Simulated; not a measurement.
# NiH: from the listed structure to its properties

Aim: for NiH, relax cell and atoms and fit an equation of state.

Method: DFT PBEsol, scalar-relativistic, plane waves, PAW.

## Step 1: Starting point

The structure is cubic, space group Fm-3m (No. 225). The conventional cell has a = 3.677 Å, b = 3.677 Å, c = 3.677 Å, α = 90.00°, β = 90.00°, γ = 90.00°. Around Ni (site symmetry m-3m) lie 6 H at 1.84 Å. H (site symmetry m-3m) is surrounded by 6 Ni at 1.84 Å.

Structure file:

```cif
data_structure
_symmetry_space_group_name_H-M 'P 1'
_symmetry_Int_Tables_number 1
_cell_length_a 2.6003
_cell_length_b 2.6003
_cell_length_c 2.6003
_cell_angle_alpha 60.000
_cell_angle_beta 60.000
_cell_angle_gamma 60.000
_cell_volume 12.43
loop_
_atom_site_label
_atom_site_type_symbol
_atom_site_fract_x
_atom_site_fract_y
_atom_site_fract_z
_atom_site_occupancy
Ni1 Ni 0.00000 0.00000 0.00000 1
H1 H 0.50000 0.50000 0.50000 1
```

Source of the structure: the Materials Project (structure only).

## Step 2: A first look at the start

input.yaml

```yaml
crystal:
  lattice:
    - [0.0, 1.8386712457, 1.8386712457]
    - [1.8386712457, 0.0, 1.8386712457]
    - [1.8386712457, 1.8386712457, 0.0]
  atoms:
    - { symbol: Ni, position: [0.0, 0.0, 0.0] }
    - { symbol: H, position: [0.5, 0.5, 0.5] }
basis:
  ecutwfc: 420
kpoints:
  mp_grid: { grid: [8, 8, 8] }
hamiltonian:
  xc: pbesol
scf:
  occupations: { method: gaussian, width: 0.1 }
output:
  forces: true
  stress: true
  eigenvalues: true
```

The run is started by

```
dft run input.yaml --threads 1 --pin off --max-ram 2560MiB --backend cpu --events-out ev --progress --plain --runs-dir out
```

The program printed, shortened:

```text
Warning: RAYON_NUM_THREADS=1 ignored (pool sized by the plan → 1); use --threads N
[...]
Pseudopotentials: kind: paw
Pseudopotential: Ni, paw, valence charge 18, recommended cutoff 420 eV (normal), Ni.paw
Pseudopotential: H, paw, valence charge 1, recommended cutoff 420 eV (normal), H.paw
Functional definition: PBEsol
[...]
Crystal: 2 atoms, lattice volume = 12.432 Å³
Basis set: ecut = 420 eV, 259 PW (Γ), exchange–correlation on 36×36×36 points (8 copies of the dense FFT grid, shifted against one another)
Bands: 14, of which v1, the nominal top of the filled ones, is band 10 counted from 1 (9 counted from 0)
Symmetry: 48 space group operations
Space group: Fm-3m (ITA 225), of the structure as read, at distance tolerance 2.3e-5 Å
k-points: 29 of 512
[...]
SCF iter   1: F=—  HF=-5820.857944 eV  |F-HF|=—  |Δ(HF+E_count)|=         —  Δρ=1.63e-2  dr2=1.47e-2  ethr=1.77e-3  ⟨swp⟩=5.0  Hψ=1960  notcnv=0
[...]
SCF iter   6: F=-5820.854292 eV  HF=-5820.854292 eV  |F-HF|=1.82e-12  |Δ(HF+E_count)|=  2.74e-10  Δρ=4.39e-7  dr2=7.17e-12  ethr=9.11e-12  ⟨swp⟩=2.9  Hψ=1487  notcnv=0
[...]
SCF converged after 6 iterations
Free energy (F): -5820.854292 eV
[...]
E sigma→0 (E₀):  -5820.851004 eV
Entropy (-TS):   -0.006576 eV (-3.288 meV/atom)
Fermi energy:    17.372687 eV
[...]
--- Forces (eV/Å), atoms counted from 1 ---
  atom   1  Ni    -0.00000000     0.00000000     0.00000000
  atom   2  H      0.00000000    -0.00000000    -0.00000000
[...]
--- Stress (GPa, compression-positive) ---
       -1.050794      -0.000000       0.000000
       -0.000000      -1.050794      -0.000000
       -0.000000      -0.000000      -1.050794
  P = ⅓ Tr σ = -1.0508 GPa (-10.508 kbar)
--- Band table (eV; the first three rows and the last of 29) ---
  k-point 0: bands = ["-85.4968", "-45.9869", "-45.9869", "-45.9869", "4.6895", "15.1934", "15.1934", "15.1934", "16.0616", "16.0616", "32.3114", "38.3591", "38.5267", "38.5267"]
[...]
```

Run time: 1.7 s. Hardware: 1 thread of Intel Xeon Platinum 8259CL at 2.50GHz (Skylake/Cascade Lake), shared host; peak memory 0.31 GiB.

From the probe: pressure -1.1 GPa, largest force 0.00 eV/Å, gap on this mesh none (metal). By this gap the next run takes a mesh of 20×20×20.

## Step 3: The relaxation

Changes to input.yaml since step 2:

```diff
@@ -11,3 +11,3 @@
 kpoints:
-  mp_grid: { grid: [8, 8, 8] }
+  mp_grid: { grid: [20, 20, 20] }
 hamiltonian:
@@ -20 +20,6 @@
   eigenvalues: true
+relax:
+  adjacent_minimum: "off"
+  f_tol: 0.005
+  max_steps: 80
+  cell: { stress_tol: 0.05 }
```

The run is started by

```
dft run input.yaml --threads 1 --pin off --max-ram 2560MiB --backend cpu --events-out ev --progress --plain --runs-dir out
```

The program printed:

```text
Warning: RAYON_NUM_THREADS=1 ignored (pool sized by the plan → 1); use --threads N
Engine: dft, x86_64-unknown-linux-gnu
[... 4 set-up lines as earlier in the session ...]
  exchange = pbesol_x
  correlation = pbesol_c
Crystal: 2 atoms, lattice volume = 12.432 Å³
Basis set: ecut = 420 eV, 259 PW (Γ), exchange–correlation on 36×36×36 points (8 copies of the dense FFT grid, shifted against one another)
Bands: 14, of which v1, the nominal top of the filled ones, is band 10 counted from 1 (9 counted from 0)
[... 2 set-up lines as earlier in the session ...]
k-points: 256 of 8000
Non-local potential: Ni, projectors of the file, l = 0: 3, l = 1: 2, l = 2: 3, l = 3: 1
Non-local potential: H, projectors of the file, l = 0: 2, l = 1: 1
PAW form: soft (Blöchl's): semilocal exchange-correlation on the pseudo side does not see the compensation charge
PAW frozen core: Ni, regenerated for the run's functional, and the local potential with it (the file was generated under x = pbe(κ = 0.804, μ = 0.2195149727645171), c = pbe(β = 0.06672455060314922))
PAW one-centre angular grid: Ni, 590 points (default); XC on 64 Gauss nodes
PAW one-centre angular grid: H, 110 points (default); XC on 64 Gauss nodes
Initial density: superposition of atomic densities (neutral atoms: chi_scale 0, normalization atom), corrected by the library's trained network
Initial wavefunctions: pseudopotential atomic-orbital guess
Functional: x = pbesol(κ = 0.804, μ = 0.12345679012345678), c = pbesol(β = 0.046)
SCF iter   1: F=—  HF=-5820.861888 eV  |F-HF|=—  |Δ(HF+E_count)|=         —  Δρ=1.78e-2  dr2=1.79e-2  ethr=1.77e-3  ⟨swp⟩=5.0  Hψ=17647  notcnv=0
preconditioner: auto → none  [metal: Δε(μ)=0.012 eV  Ē_g=14.343 eV  σ=0.100 eV  W_gap=0.07  n_scr=0 (ndim 8)  ℏωp=34.9 eV  f_vac=0.000  D(μ)=0.60/eV (n_scr^D=8)]
SCF iter   2: F=—  HF=-5820.857385 eV  |F-HF|=—  |Δ(HF+E_count)|=   4.50e-3  Δρ=3.29e-3  dr2=6.80e-4  ethr=9.44e-5  ⟨swp⟩=2.6  Hψ=7302  notcnv=0  defer=25
SCF iter   3: F=—  HF=-5820.857376 eV  |F-HF|=—  |Δ(HF+E_count)|=   8.80e-6  Δρ=1.20e-3  dr2=9.70e-5  ethr=3.58e-6  ⟨swp⟩=1.6  Hψ=3986  notcnv=0  defer=25
SCF iter   4: F=—  HF=-5820.857376 eV  |F-HF|=—  |Δ(HF+E_count)|=   4.75e-7  Δρ=9.88e-5  dr2=6.02e-7  ethr=5.10e-7  ⟨swp⟩=2.0  Hψ=4027  notcnv=0  defer=25
iter 5 did not close the SCF: its close was put off for the readings that it lacked (scf_convergence_deferred on its scf_iter line)
SCF iter   5: F=-5820.857376 eV  HF=-5820.857376 eV  |F-HF|=1.97e-8  |Δ(HF+E_count)|=   6.84e-8  Δρ=1.52e-5  dr2=1.21e-8  ethr=3.17e-9  ⟨swp⟩=2.1  Hψ=5745  notcnv=0  defer=25
SCF iter   6: F=-5820.857376 eV  HF=-5820.857376 eV  |F-HF|=5.46e-12  |Δ(HF+E_count)|=   3.54e-9  Δρ=5.92e-7  dr2=1.29e-11  ethr=6.36e-11  ⟨swp⟩=3.3  Hψ=13625  notcnv=0
SCF 1 converged in 6 iterations: F = -5820.857376 eV  dr2 = 1.29e-11
relax step   1: F+E_penalty+E_count = -5820.85737628 eV  Δ(F+E_penalty+E_count) = +0.000e0 eV  max|allowed force component| = 3.320e-30 eV/Å  Δτ_max = 0.0000 Å  P = -1.337 GPa  Ω = 12.432 Å³  (6 SCF iters, dr2 threshold 1.00e-7 eV, accepted)
Crystal: 2 atoms, lattice volume = 12.387 Å³
Initial density: handed on by an earlier stage of this run
Initial wavefunctions: those handed on with the density
iter 1 solved again at ethr=1.30e-7 eV; its pass at ethr=3.10e-3 eV (dr2=2.47e-5 eV) is discarded
SCF iter   1: F=—  HF=-5820.857701 eV  |F-HF|=—  |Δ(HF+E_count)|=         —  Δρ=5.40e-4  dr2=2.36e-5  ethr=1.30e-7  ⟨swp⟩=2.1  Hψ=21668  notcnv=0
preconditioner: auto → none  [metal: Δε(μ)=0.028 eV  Ē_g=14.421 eV  σ=0.100 eV  W_gap=0.16  n_scr=0 (ndim 8)  ℏωp=35.0 eV  f_vac=0.000  D(μ)=0.60/eV (n_scr^D=8)]
SCF iter   2: F=—  HF=-5820.857696 eV  |F-HF|=—  |Δ(HF+E_count)|=   4.72e-6  Δρ=1.37e-4  dr2=1.70e-6  ethr=1.24e-7  ⟨swp⟩=1.1  Hψ=3660  notcnv=0
iter 3 did not close the SCF: its close was put off for the readings that it lacked (scf_convergence_deferred on its scf_iter line)
SCF iter   3: F=-5820.857695 eV  HF=-5820.857696 eV  |F-HF|=1.00e-7  |Δ(HF+E_count)|=   4.72e-7  Δρ=4.29e-5  dr2=1.42e-7  ethr=8.94e-9  ⟨swp⟩=1.2  Hψ=3854  notcnv=0
iter 4 did not close the SCF: its close was put off for the readings that it lacked (scf_convergence_deferred on its scf_iter line)
SCF iter   4: F=-5820.857695 eV  HF=-5820.857695 eV  |F-HF|=1.70e-10  |Δ(HF+E_count)|=   2.49e-8  Δρ=6.88e-6  dr2=2.55e-9  ethr=7.50e-10  ⟨swp⟩=1.8  Hψ=4483  notcnv=0
iter 5 did not close the SCF: its close was put off for the readings that it lacked (scf_convergence_deferred on its scf_iter line)
SCF iter   5: F=-5820.857695 eV  HF=-5820.857695 eV  |F-HF|=3.18e-11  |Δ(HF+E_count)|=  7.37e-11  Δρ=6.00e-7  dr2=1.99e-11  ethr=1.34e-11  ⟨swp⟩=1.8  Hψ=4505  notcnv=0
SCF iter   6: F=-5820.857695 eV  HF=-5820.857695 eV  |F-HF|=0.00e0  |Δ(HF+E_count)|=  7.28e-12  Δρ=2.67e-8  dr2=2.86e-14  ethr=1.00e-12  ⟨swp⟩=1.8  Hψ=9499  notcnv=0
SCF 2 converged in 6 iterations: F = -5820.857695 eV  dr2 = 2.86e-14
relax step   2: F+E_penalty+E_count = -5820.85769549 eV  Δ(F+E_penalty+E_count) = -3.192e-4 eV  max|allowed force component| = 1.150e-31 eV/Å  Δτ_max = 0.0000 Å  P = -0.542 GPa  Ω = 12.387 Å³  energy of the carried Pulay correction = +5.596e-5 eV  (6 SCF iters, dr2 threshold 2.00e-7 eV, accepted)
Crystal: 2 atoms, lattice volume = 12.357 Å³
iter 1 solved again at ethr=6.09e-8 eV; its pass at ethr=3.10e-3 eV (dr2=1.16e-5 eV) is discarded
SCF iter   1: F=—  HF=-5820.857787 eV  |F-HF|=—  |Δ(HF+E_count)|=         —  Δρ=3.67e-4  dr2=1.09e-5  ethr=6.09e-8  ⟨swp⟩=2.1  Hψ=21683  notcnv=0
preconditioner: auto → none  [metal: Δε(μ)=0.028 eV  Ē_g=14.450 eV  σ=0.100 eV  W_gap=0.15  n_scr=0 (ndim 8)  ℏωp=35.0 eV  f_vac=0.000  D(μ)=0.60/eV (n_scr^D=8)]
SCF iter   2: F=—  HF=-5820.857785 eV  |F-HF|=—  |Δ(HF+E_count)|=   2.48e-6  Δρ=9.32e-5  dr2=7.90e-7  ethr=5.74e-8  ⟨swp⟩=1.1  Hψ=3660  notcnv=0
iter 3 did not close the SCF: its close was put off for the readings that it lacked (scf_convergence_deferred on its scf_iter line)
SCF iter   3: F=-5820.857785 eV  HF=-5820.857785 eV  |F-HF|=4.69e-8  |Δ(HF+E_count)|=   2.20e-7  Δρ=2.93e-5  dr2=6.64e-8  ethr=4.16e-9  ⟨swp⟩=1.3  Hψ=3879  notcnv=0
iter 4 did not close the SCF: its close was put off for the readings that it lacked (scf_convergence_deferred on its scf_iter line)
SCF iter   4: F=-5820.857785 eV  HF=-5820.857785 eV  |F-HF|=7.46e-11  |Δ(HF+E_count)|=   1.15e-8  Δρ=4.74e-6  dr2=1.21e-9  ethr=3.49e-10  ⟨swp⟩=1.8  Hψ=4455  notcnv=0
iter 5 did not close the SCF: its close was put off for the readings that it lacked (scf_convergence_deferred on its scf_iter line)
SCF iter   5: F=-5820.857785 eV  HF=-5820.857785 eV  |F-HF|=1.36e-11  |Δ(HF+E_count)|=  4.73e-11  Δρ=4.11e-7  dr2=9.33e-12  ethr=6.35e-12  ⟨swp⟩=1.7  Hψ=4502  notcnv=0
SCF iter   6: F=-5820.857785 eV  HF=-5820.857785 eV  |F-HF|=9.09e-13  |Δ(HF+E_count)|=  3.64e-12  Δρ=1.99e-8  dr2=1.61e-14  ethr=1.00e-12  ⟨swp⟩=1.7  Hψ=9149  notcnv=0
SCF 3 converged in 6 iterations: F = -5820.857785 eV  dr2 = 1.61e-14
relax step   3: F+E_penalty+E_count = -5820.85778454 eV  Δ(F+E_penalty+E_count) = -8.905e-5 eV  max|allowed force component| = 1.972e-30 eV/Å  Δτ_max = 0.0000 Å  P = +0.006 GPa  Ω = 12.357 Å³  energy of the carried Pulay correction = +9.401e-5 eV  (6 SCF iters, dr2 threshold 2.00e-7 eV, accepted)
Initial wavefunctions: pseudopotential atomic-orbital guess (no wavefunctions were taken with the density)
iter 1 solved again at ethr=8.83e-8 eV; its pass at ethr=3.10e-3 eV (dr2=1.68e-5 eV) is discarded
SCF iter   1: F=—  HF=-5820.857692 eV  |F-HF|=—  |Δ(HF+E_count)|=         —  Δρ=1.94e-5  dr2=5.49e-9  ethr=8.83e-8  ⟨swp⟩=3.2  Hψ=26989  notcnv=0
preconditioner: auto → none  [metal: Δε(μ)=0.028 eV  Ē_g=14.452 eV  σ=0.100 eV  W_gap=0.16  n_scr=0 (ndim 8)  ℏωp=35.0 eV  f_vac=0.000  D(μ)=0.60/eV (n_scr^D=0)]
SCF iter   2: F=—  HF=-5820.857691 eV  |F-HF|=—  |Δ(HF+E_count)|=   1.00e-6  Δρ=9.36e-6  dr2=1.43e-9  ethr=2.89e-11  ⟨swp⟩=2.4  Hψ=6354  notcnv=0
SCF iter   3: F=—  HF=-5820.857691 eV  |F-HF|=—  |Δ(HF+E_count)|=   2.28e-9  Δρ=2.40e-6  dr2=1.62e-10  ethr=7.50e-12  ⟨swp⟩=2.1  Hψ=3945  notcnv=0
iter 4 did not close the SCF: its close was put off for the readings that it lacked (scf_convergence_deferred on its scf_iter line)
SCF iter   4: F=-5820.857691 eV  HF=-5820.857691 eV  |F-HF|=4.55e-12  |Δ(HF+E_count)|=  8.37e-11  Δρ=4.72e-7  dr2=6.66e-12  ethr=1.00e-12  ⟨swp⟩=2.6  Hψ=5127  notcnv=0
iter 5 did not close the SCF: its close was put off for the readings that it lacked (scf_convergence_deferred on its scf_iter line)
SCF iter   5: F=-5820.857691 eV  HF=-5820.857691 eV  |F-HF|=1.82e-12  |Δ(HF+E_count)|=  5.46e-12  Δρ=2.12e-8  dr2=3.83e-14  ethr=1.00e-12  ⟨swp⟩=1.0  Hψ=3584  notcnv=0
iter 6 did not close the SCF: its close was put off for the readings that it lacked (scf_convergence_deferred on its scf_iter line)
SCF iter   6: F=-5820.857691 eV  HF=-5820.857691 eV  |F-HF|=2.73e-12  |Δ(HF+E_count)|=  9.09e-13  Δρ=1.77e-9  dr2=1.12e-16  ethr=1.00e-12  ⟨swp⟩=1.0  Hψ=3584  notcnv=0
iter 7 did not close the SCF: its close was put off for the readings that it lacked (scf_convergence_deferred on its scf_iter line)
SCF iter   7: F=-5820.857691 eV  HF=-5820.857691 eV  |F-HF|=0.00e0  |Δ(HF+E_count)|=  9.09e-13  Δρ=4.37e-10  dr2=1.50e-17  ethr=1.00e-12  ⟨swp⟩=1.0  Hψ=3584  notcnv=0
SCF iter   8: F=-5820.857691 eV  HF=-5820.857691 eV  |F-HF|=1.82e-12  |Δ(HF+E_count)|=    0.00e0  Δρ=1.24e-10  dr2=1.07e-18  ethr=1.00e-12  ⟨swp⟩=2.2  Hψ=10455  notcnv=0
SCF 4 converged in 8 iterations: F = -5820.857691 eV  dr2 = 1.07e-18
relax step   4: F+E_penalty+E_count = -5820.85769124 eV  Δ(F+E_penalty+E_count) = +9.329e-5 eV  max|allowed force component| = 1.841e-30 eV/Å  Δτ_max = 0.0000 Å  P = +0.005 GPa  Ω = 12.357 Å³  stress off target by 5.12e-3 GPa  SCF on the basis re-selected at this cell (its energy is not comparable with the rows above)  (8 SCF iters)
basis re-selected at this cell: Δ(F+E_penalty+E_count) = +9.329e-5 eV, ΔP = -0.001 GPa vs the last step (what re-selecting the basis moved, of the pressure what is left beyond the Pulay correction that the steps carried, after the strain that the cell walked since its last selection, with what the two solves' SCF thresholds leave and, on support functions, any second-order correction that the steps lacked; it is no measure of the basis error at this ecutwfc). This SCF's stress stands 5.12e-3 GPa from its target on what of the cell is left free (relax.cell.stress_tol is 5.00e-2 GPa) and its largest allowed force component is 1.84e-30 eV/Å (relax.f_tol is 5.00e-3 eV/Å): within both
SCF converged after 8 iterations
Free energy (F): -5820.857691 eV
Harris-Foulkes:  -5820.857691 eV  (|F-HF|=1.82e-12)
Internal energy: -5820.854689 eV  (E = F + TS)
E sigma→0 (E₀):  -5820.856190 eV
Entropy (-TS):   -0.003002 eV (-1.501 meV/atom)
Fermi energy:    17.416918 eV
--- Per-component energies (eV) ---
  E_band       = -288.413287
  E_kinetic    = 299.294550
  E_local      = -3561.533434  (includes V_loc(G=0)·N_el)
  E_nonlocal   = 642.898018
  E_hartree    = 1492.357023
  E_xc         = -94.100919
  E_vxc        = -121.912080  (∫ρ·V_xc dr)
  E_paw        = -1599.684993  (= ΣΔE_a)
  E_vpaw       = -531.873652  (= ΣTr[D̂ρ^β])
  E_aug_tail   = -0.000735  (compensation charges beyond the density's cutoff)
  E_ewald      = -3000.281488
  E_core_change = 0.197289  (= ΣΔE_core)
  E_smearing   = -0.003002  (= −TS)
  E_closure    = -0.000000  (closes the sum)
  Σ components = -5820.857691   (vs F -5820.857691, Δ=0.00e0)
--- Forces (eV/Å), atoms counted from 1 ---
  atom   1  Ni    -0.00000000     0.00000000     0.00000000
  atom   2  H      0.00000000    -0.00000000    -0.00000000
  max |Σ_I F_I| component: 1.58e-30 eV/Å
--- Stress (GPa, compression-positive) ---
        0.005125      -0.000000       0.000000
       -0.000000       0.005125      -0.000000
        0.000000      -0.000000       0.005125
  P = ⅓ Tr σ = 0.0051 GPa (0.051 kbar)
--- Band table (eV; the first three rows and the last of 256) ---
  k-point 0: bands = ["-85.3928", "-45.8806", "-45.8806", "-45.8806", "4.7641", "15.2966", "15.2966", "15.2966", "16.1707", "16.1707", "32.5143", "38.5367", "38.7295", "38.7295"]
  k-point 1: bands = ["-85.3923", "-45.8843", "-45.8811", "-45.8811", "4.8480", "15.2683", "15.3167", "15.3167", "16.1583", "16.1583", "32.0428", "37.9706", "38.6561", "38.6561"]
  k-point 2: bands = ["-85.3908", "-45.8951", "-45.8826", "-45.8826", "5.0981", "15.1843", "15.3687", "15.3687", "16.1297", "16.1297", "30.8526", "36.7346", "38.4738", "38.4738"]
  k-point 255: bands = ["-85.3658", "-45.9792", "-45.9792", "-45.9384", "10.3938", "14.4211", "14.4211", "15.9298", "17.1513", "20.7032", "22.8065", "22.8065", "25.3007", "40.3676"]
--- Relaxed structure (3 steps of the walk, 3 accepted, 1 SCFs on fresh bases) ---
  F+E_penalty+E_count = -5820.85769124 eV   max|allowed force component| = 1.841e-30 eV/Å   (the final SCF, on the basis selected at the relaxed cell)
  cell:  # Å, volume = 12.3568 Å³
    - [6.675733514973364e-34, 1.8349553157898713, 1.8349553157898713]
    - [1.8349553157898713, 3.725990799054901e-34, 1.8349553157898713]
    - [1.8349553157898713, 1.8349553157898713, -1.0150936471784183e-34]
  atoms:
    - { symbol: Ni, position: [2.182203077461091e-35, -3.9279655394305187e-35, -1.7457624619687163e-35] }
    - { symbol: H, position: [0.49999999999999994, 0.49999999999999994, 0.49999999999999994] }
```

It took 22 s on 1 thread of Intel Xeon Platinum 8259CL at 2.50GHz (Skylake/Cascade Lake), shared host; peak memory 0.4 GiB.

The steps of the relaxation:

```csv
step,energy from step 1 (eV/cell),largest force component (eV/Å),pressure (GPa),volume (Å³)
1,0.0000,0.0000,-1.34,12.43
2,-0.0003,0.0000,-0.54,12.39
3,-0.0004,0.0000,0.01,12.36
4,-0.0003,0.0000,0.01,12.36
```

Step 1 is the start. Step 4 repeats the geometry before it on a plane-wave basis chosen anew for that cell, so its energy need not be comparable with the rows above.

Lengths and angles in the start's conventional setting:

|  | before | after | change |
| --- | --- | --- | --- |
| a (Å) | 3.677 | 3.670 | -0.2 % |
| b (Å) | 3.677 | 3.670 | -0.2 % |
| c (Å) | 3.677 | 3.670 | -0.2 % |
| volume (Å³/atom) | 6.22 | 6.18 | -0.6 % |
| shortest distance (Å) | 1.839 | 1.835 | -0.2 % |
| space group (0.01 Å) | Fm-3m | Fm-3m | same |

Forces and stress were held to the start's 48 operations: a distortion of lower symmetry was not tested.

## Step 4: The cell scaled to 0.97 of its volume

input.yaml

```yaml
crystal:
  lattice:
    - [0.0, 1.8164191463, 1.8164191463]
    - [1.8164191463, 0.0, 1.8164191463]
    - [1.8164191463, 1.8164191463, 0.0]
  atoms:
    - { symbol: Ni, position: [0.0, 0.0, 0.0] }
    - { symbol: H, position: [0.5, 0.5, 0.5] }
basis:
  ecutwfc: 420
kpoints:
  mp_grid: { grid: [20, 20, 20] }
hamiltonian:
  xc: pbesol
scf:
  occupations: { method: gaussian, width: 0.1 }
output:
  forces: true
  stress: true
  eigenvalues: true
```

The run is started by

```
dft run input.yaml --threads 1 --pin off --max-ram 2560MiB --backend cpu --events-out ev --progress --plain --runs-dir out
```

The program printed, shortened:

```text
Warning: RAYON_NUM_THREADS=1 ignored (pool sized by the plan → 1); use --threads N
[...]
[... 4 set-up lines as earlier in the session ...]
[...]
Crystal: 2 atoms, lattice volume = 11.986 Å³
Basis set: ecut = 420 eV, 259 PW (Γ), exchange–correlation on 36×36×36 points (8 copies of the dense FFT grid, shifted against one another)
Bands: 14, of which v1, the nominal top of the filled ones, is band 10 counted from 1 (9 counted from 0)
[... 2 set-up lines as earlier in the session ...]
k-points: 256 of 8000
[...]
SCF iter   1: F=—  HF=-5820.854319 eV  |F-HF|=—  |Δ(HF+E_count)|=         —  Δρ=1.89e-2  dr2=1.95e-2  ethr=1.77e-3  ⟨swp⟩=5.0  Hψ=17817  notcnv=0
[...]
SCF iter   6: F=-5820.849462 eV  HF=-5820.849462 eV  |F-HF|=1.82e-12  |Δ(HF+E_count)|=   2.66e-9  Δρ=5.90e-7  dr2=1.34e-11  ethr=5.15e-11  ⟨swp⟩=3.6  Hψ=13151  notcnv=0
[...]
SCF converged after 6 iterations
Free energy (F): -5820.849462 eV
[...]
E sigma→0 (E₀):  -5820.848060 eV
Entropy (-TS):   -0.002804 eV (-1.402 meV/atom)
Fermi energy:    18.106637 eV
[...]
--- Forces (eV/Å), atoms counted from 1 ---
  atom   1  Ni    -0.00000000     0.00000000     0.00000000
  atom   2  H      0.00000000     0.00000000     0.00000000
[...]
--- Stress (GPa, compression-positive) ---
        7.318707       0.000000      -0.000000
        0.000000       7.318707       0.000000
        0.000000      -0.000000       7.318707
  P = ⅓ Tr σ = 7.3187 GPa (73.187 kbar)
--- Band table (eV; the first three rows and the last of 256) ---
  k-point 0: bands = ["-84.7698", "-45.2494", "-45.2494", "-45.2494", "5.1533", "15.8873", "15.8873", "15.8873", "16.8061", "16.8061", "33.5606", "39.4269", "39.7706", "39.7706"]
[...]
```

Wall time 4.9 s (1 thread of Intel Xeon Platinum 8259CL at 2.50GHz (Skylake/Cascade Lake), shared host); peak memory 0.38 GiB.

(Part 1 of 2 ends here.)
